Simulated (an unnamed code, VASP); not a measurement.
# Cross-check of GaP between VASP and the unnamed code, part 2 of 2

One calculation is typed for both programs; each brings its own data sets. How far apart do they land? The cell is taken from a series of runs on this material, whose earlier steps may have relaxed, scaled, displaced or heated it; both programs get it as it stands.

VASP 6.6.1 and the unnamed code.

So far: Starting point; VASP: zone-centre phonons, LDA.

### 3. The unnamed code: zone-centre phonons, LDA

Level of this step: the unnamed code beside VASP: Kohn-Sham DFT, plane waves, LDA (unnamed code).

The unnamed code runs on its PAW soft_1 files.

The same cell, functional (in two slightly different forms) and mesh now go to the unnamed code, which takes its cutoff from its data sets.

input.yaml reads:

```yaml
crystal:
  lattice:
    - [0.0, 2.7042011872, 2.6687486348]
    - [2.7042011872, 0.0, 2.6687486348]
    - [2.7042011872, 2.7042011872, 0.0]
  atoms:
    - { symbol: P, position: [0.75, 0.75, 0.75] }
    - { symbol: Ga, position: [0.0, 0.0, 0.0] }
kpoints:
  mp_grid: { grid: [12, 12, 12] }
hamiltonian:
  xc: lda
  pseudopotentials: { kind: paw, paw: { folder: soft_1 }, xc_functional: pbe }
scf:
  occupations: { method: fixed }
output:
  eigenvalues: true
phonons:
  method: dfpt
  dielectric: true
  rigid_motions: translations
```

Run with:

```sh
> dft run input.yaml --threads 4 --pin off --max-ram 10240MiB --backend cpu --events-out ev --progress --plain --runs-dir out
```

Numbers of over 12 decimals in the logs are rounded to 6 here.

The program printed:

```text
Engine: dft, aarch64-unknown-linux-gnu
Pseudopotentials: kind: paw
Pseudopotential: P, paw, valence charge 5, recommended cutoff 420 eV (normal), soft_1/P.paw
Pseudopotential: Ga, paw, valence charge 13, recommended cutoff 420 eV (normal), soft_1/Ga.paw
Functional definition: SPW92
  exchange = slater_x
  correlation = pw_c
Crystal: 2 atoms, lattice volume = 39.032 Å³
Basis set: ecut = 420 eV, 741 PW (Γ), exchange–correlation on 54×54×54 points (8 copies of the dense FFT grid, shifted against one another)
Bands: 13, of which v1, the nominal top of the filled ones, is band 9 counted from 1 (8 counted from 0)
Symmetry: 8 space group operations
k-points: 868 of 1728 (irreducible under 1 space group operation, time reversal used)
Non-local potential: P, projectors of the file, l = 0: 2, l = 1: 2, l = 2: 1
Non-local potential: Ga, projectors of the file, l = 0: 2, l = 1: 2, l = 2: 3, l = 3: 1
PAW form: soft (Blöchl's): semilocal exchange-correlation on the pseudo side does not see the compensation charge
PAW frozen core: P, regenerated for the run's functional, and the local potential with it (the file was generated under x = pbe(κ = 0.804, μ = 0.219515), c = pbe(β = 0.066725))
PAW frozen core: Ga, regenerated for the run's functional, and the local potential with it (the file was generated under x = pbe(κ = 0.804, μ = 0.219515), c = pbe(β = 0.066725))
PAW one-centre angular grid: P, 110 points (default); XC on 64 Gauss nodes
PAW one-centre angular grid: Ga, 590 points (default); XC on 64 Gauss nodes
Initial density: superposition of atomic densities (chi_scale 0.1, normalization cell, long waves kept (reshape's long-wave potential 0.00 eV rms))
Initial wavefunctions: pseudopotential atomic-orbital guess
Functional: x = slater, c = lda
SCF iter   1: F=—  HF=-4433.967944 eV  |F-HF|=—  |Δ(HF+E_count)|=         —  Δρ=4.50e-2  dr2=6.68e-1  ethr=3.10e-3  ⟨swp⟩=5.0  Hψ=60905  notcnv=0  defer=1641
preconditioner: auto → none  [insulator: Δε(μ)=1.709 eV  Ē_g=15.526 eV  n_scr=14 (ndim 8)  ℏωp=25.2 eV  f_vac=0.000  ε∞_Penn≈3.6]
SCF iter   2: F=—  HF=-4433.789488 eV  |F-HF|=—  |Δ(HF+E_count)|=   1.78e-1  Δρ=2.03e-2  dr2=9.07e-2  ethr=3.10e-3  ⟨swp⟩=2.1  Hψ=20741  notcnv=0  defer=1625
SCF iter   3: F=—  HF=-4433.775607 eV  |F-HF|=—  |Δ(HF+E_count)|=   1.39e-2  Δρ=5.15e-3  dr2=1.01e-2  ethr=5.04e-4  ⟨swp⟩=3.0  Hψ=20813  notcnv=0  defer=1692
SCF iter   4: F=—  HF=-4433.771851 eV  |F-HF|=—  |Δ(HF+E_count)|=   3.76e-3  Δρ=2.34e-3  dr2=7.69e-4  ethr=5.60e-5  ⟨swp⟩=2.9  Hψ=21970  notcnv=0  defer=1732
SCF iter   5: F=—  HF=-4433.771515 eV  |F-HF|=—  |Δ(HF+E_count)|=   3.36e-4  Δρ=5.37e-4  dr2=4.22e-5  ethr=4.27e-6  ⟨swp⟩=2.0  Hψ=20835  notcnv=0  defer=1736
SCF iter   6: F=—  HF=-4433.771515 eV  |F-HF|=—  |Δ(HF+E_count)|=   1.98e-7  Δρ=2.94e-5  dr2=2.03e-7  ethr=2.35e-7  ⟨swp⟩=2.3  Hψ=13977  notcnv=0  defer=1092
SCF iter   7: F=—  HF=-4433.771515 eV  |F-HF|=—  |Δ(HF+E_count)|=   1.64e-7  Δρ=6.01e-6  dr2=6.93e-9  ethr=1.13e-9  ⟨swp⟩=2.0  Hψ=19095  notcnv=0  defer=548
SCF iter   8: F=-4433.771515 eV  HF=-4433.771515 eV  |F-HF|=1.27e-11  |Δ(HF+E_count)|=  4.65e-10  Δρ=2.50e-7  dr2=1.07e-11  ethr=1.00e-12  ⟨swp⟩=8.1  Hψ=88107  notcnv=0
SCF 1 converged in 8 iterations: F = -4433.771515 eV  dr2 = 1.07e-11
  greatest PAW one-centre occupation: 0.994 electrons in one spin orbital (limit 2), on the Ga atom at site 1 (counted from 0), in its partial waves of l = 2
NSCF: frozen V_eff on 3 k-points
DFPT response loops at Γ: preconditioner auto → none (the input reference at scf.mixing.eps_inf says where Resta's filter doesn't serve); β = 0.50; Broyden in place of MSR1
── the response to a field inside a basis, on 12×12×12 k-points: an SCF that follows is theirs, and a resumed run solves both again ──
Bands: 10, of which v1, the nominal top of the filled ones, is band 9 counted from 1 (8 counted from 0)
k-points: 468 of 1728 (irreducible under 2 space group operations, time reversal used)
Initial density: handed on by an earlier stage of this run
Initial wavefunctions: pseudopotential atomic-orbital guess (no wavefunctions were taken with the density)
Eigensolver: Dense (468 Hₖ)
SCF iter   1: F=—  HF=-4433.771101 eV  |F-HF|=—  |Δ(HF+E_count)|=         —  Δρ=1.32e-4  dr2=2.46e-6  ethr=1.00e-1
preconditioner: auto → none  [insulator: Δε(μ)=1.375 eV  Ē_g=13.277 eV  n_scr=14 (ndim 8)  ℏωp=25.2 eV  f_vac=0.002  ε∞_Penn≈4.6]
SCF iter   2: F=—  HF=-4433.771100 eV  |F-HF|=—  |Δ(HF+E_count)|=   8.98e-7  Δρ=9.87e-5  dr2=1.53e-6  ethr=1.37e-8
SCF iter   3: F=—  HF=-4433.771100 eV  |F-HF|=—  |Δ(HF+E_count)|=   2.26e-7  Δρ=2.52e-5  dr2=2.29e-7  ethr=8.50e-9
SCF iter   4: F=-4433.771100 eV  HF=-4433.771100 eV  |F-HF|=2.34e-9  |Δ(HF+E_count)|=   2.95e-7  Δρ=3.24e-6  dr2=3.02e-9  ethr=1.27e-9
SCF 1 converged in 4 iterations: F = -4433.771100 eV  dr2 = 3.02e-9
DFPT response loops at Γ: mixed as the last ones told, above
WARN: field response: ε∞ stands inside a basis, on 12×12×12 points; the force constants stand on the 12×12×12 k-mesh, whose period is 13.02 times the interband length at k = (0.0000, 0.0000, 0.0000), direct gap 1.861 eV, under 14: take them and everything formed from them as unconverged, and compare with a denser kpoints.mp_grid
SCF converged after 8 iterations
Free energy (F): -4433.771515 eV
Harris-Foulkes:  -4433.771515 eV  (|F-HF|=1.27e-11)
Internal energy: -4433.771515 eV  (E = F + TS)
E sigma→0 (E₀):  -4433.771515 eV
Fermi energy:    7.344087 eV
--- Per-component energies (eV) ---
  E_band       = -57.902984
  E_kinetic    = 182.223967
  E_local      = -1656.197577  (includes V_loc(G=0)·N_el)
  E_nonlocal   = -57.261716
  E_hartree    = 1005.436962
  E_xc         = -136.005962
  E_vxc        = -118.661601  (∫ρ·V_xc dr)
  E_paw        = -2445.094586  (= ΣΔE_a)
  E_vpaw       = -418.879708  (= ΣTr[D̂ρ^β])
  E_aug_tail   = -0.000207  (compensation charges beyond the density's cutoff)
  E_ewald      = -1328.718229
  E_core_change = 1.845833  (= ΣΔE_core)
  E_smearing   = -0.000000  (= −TS)
  E_closure    = -0.000000  (closes the sum)
  Σ components = -4433.771515   (vs F -4433.771515, Δ=0.00e0)
--- Band table (eV; the first three rows and the last of 868) ---
  k-point 0: bands = [... 5 lower, -5.5030, 7.2688, 7.2688, 7.3441, 9.2047, 11.0538, 11.0826, 11.0826]
  k-point 1: bands = [... 5 lower, -5.4080, 6.3642, 7.1465, 7.2034, 9.6775, 11.2308, 11.2612, 11.3101]
  k-point 2: bands = [... 5 lower, -5.1293, 4.8240, 6.8607, 6.9304, 9.6994, 11.6461, 11.6500, 12.3159]
  k-point 867: bands = [... 5 lower, -3.2989, 0.3700, 6.0537, 6.1655, 8.9040, 11.8584, 11.9685, 15.4106]
--- Phonons (Γ-DFPT): 4 representative perturbations + reference, on 868 of 1728 k-points (Σ response iterations 12) ---
  k mesh reduced under 1 symmetry operation, with k and −k counted as one. Each operation leaves every solved perturbation unchanged. A smaller set is not considered because the run solves the response to a homogeneous field
  ASR residual: 9.442e-5 → 0.000e0 eV/Å²; symmetrization residual: 1.917e-6 eV/Å²
  ASR residual per site (eV/Å²): 9.44e-5 9.39e-5
  Γ frequencies (cm⁻¹): 0.00 0.00 0.00 366.03 366.84 366.84
  ε∞ (high-frequency dielectric tensor):
       10.659975     0.000000     0.000000
        0.000000    10.659975     0.000000
        0.000000     0.000000    10.524894
  ε⁰ (static dielectric tensor: ions relaxed, cell fixed):
       12.514125     0.000000     0.000000
        0.000000    12.514125     0.000000
        0.000000     0.000000    12.284978
  ε⁰ − ε∞ (ionic part):
        1.854150     0.000000     0.000000
        0.000000     1.854150     0.000000
        0.000000     0.000000     1.760085
  softest optical mode at Γ: 366.03 cm⁻¹; the repairs (sum rule, projections) moved no ω² at Γ by more than (0.96 cm⁻¹)²
  Born effective charges Z* (e; rows j = field, columns β = displacement):
    site 0:
        -2.06026    0.00000   -0.00000
        -0.00000   -2.06026   -0.00000
        -0.00000   -0.00000   -2.00290
    site 1:
         2.06026   -0.00000    0.00000
         0.00000    2.06026    0.00000
         0.00000    0.00000    2.00290
  Z* charge neutrality: 1.864e-4 e pre-enforcement
  solved inside a basis spanned on kpoints, on 12×12×12 k-points, its susceptibility summed on 16×16×16: ε∞ is read to err by 3.0e-2, Z* by 1.4e-2 e (field_mesh: kpoints solves on kpoints); Z* is corrected for what the basis lacks
  optical modes at Γ without the LO–TO term, one row a degenerate level:
      ω (cm⁻¹)  modes    IR ((D/Å)²/amu)
        366.03      1             4.3154
        366.84      2             9.1323
  optical modes at Γ + LO–TO along q̂ = [1.0000, 0.0000, 0.0000]:
      ω (cm⁻¹)  modes    IR ((D/Å)²/amu)
        366.03      1             4.3154
        366.84      1             4.5662
        397.46      1             4.5662
  optical modes at Γ + LO–TO along q̂ = [0.0000, 1.0000, 0.0000]:
      ω (cm⁻¹)  modes    IR ((D/Å)²/amu)
        366.03      1             4.3154
        366.84      1             4.5662
        397.46      1             4.5662
  optical modes at Γ + LO–TO along q̂ = [0.0000, 0.0000, 1.0000]:
      ω (cm⁻¹)  modes    IR ((D/Å)²/amu)
        366.84      2             9.1323
        395.45      1             4.3154
```

Wall time 2 min (4 threads of Arm Neoverse V1, shared host); peak memory 1.8 GiB.

Reading the cycles: dr2 is the Hartree energy of the density residual (eV), the measure of convergence; HF is the Harris–Foulkes estimate of the energy, which meets the free energy F at convergence.

### 4. Side by side

Known differences besides the potentials themselves: fixed occupations in the unnamed code, narrow Gaussian smearing in VASP; VASP's response is taken on the typed mesh, the unnamed code refines its own for the field response alone; the cutoff is 420 eV in the unnamed code and 500 eV in VASP; VASP's log shows a relativistic correction to its local exchange, the unnamed code's none. Total energies have different zeros and are not compared.

The two programs side by side:

```csv
quantity,unnamed code,VASP,difference
ε∞ xx,10.66,10.70,-0.35 %
ε∞ yy,10.66,10.70,-0.35 %
ε∞ zz,10.52,10.57,-0.45 %
Born charge of P1 (mean of the diagonal) (e),-2.04,-2.06,+0.02
Born charge of Ga2 (mean of the diagonal) (e),2.04,2.06,-0.02
optical mode 1 (cm⁻¹),366.0,365.5,+0.14 %
optical mode 2 to 3 (cm⁻¹),366.8,366.5,+0.10 %
```

Modes are paired by rising frequency, not by their patterns, so a pair may set unlike modes beside each other; they are those without the splitting of longitudinal modes.

### 5. Summary of results

```yaml
r_m_s_difference_of_the_optical_zone_centre_modes_each_program_s_sorted_by_frequency_zone_centre_phonons_lda: 0.41 cm⁻¹
```

What this shows: The r.m.s. difference of the optical zone-centre modes, each program's sorted by frequency is 0.41 cm⁻¹ (zone-centre phonons, LDA). Such differences can come from data sets, numerical settings and the points named under the comparisons, not from the functional's error against experiment.

[Lines on the potential files, build, host, timing and source positions are cut from VASP's logs without a mark.]

[Logs are printed without paths, hosts, clocks, repeated set-up lines and the standing remarks that a program may print on its own settings, such as how far it seeks lower states.]

[Hosts, paths, dates, database ids (printed as entryN), source tags and the programs' standing remarks are cut or masked in the printed files.]

[VASP runs that did not converge can be left out without a line of their own.]
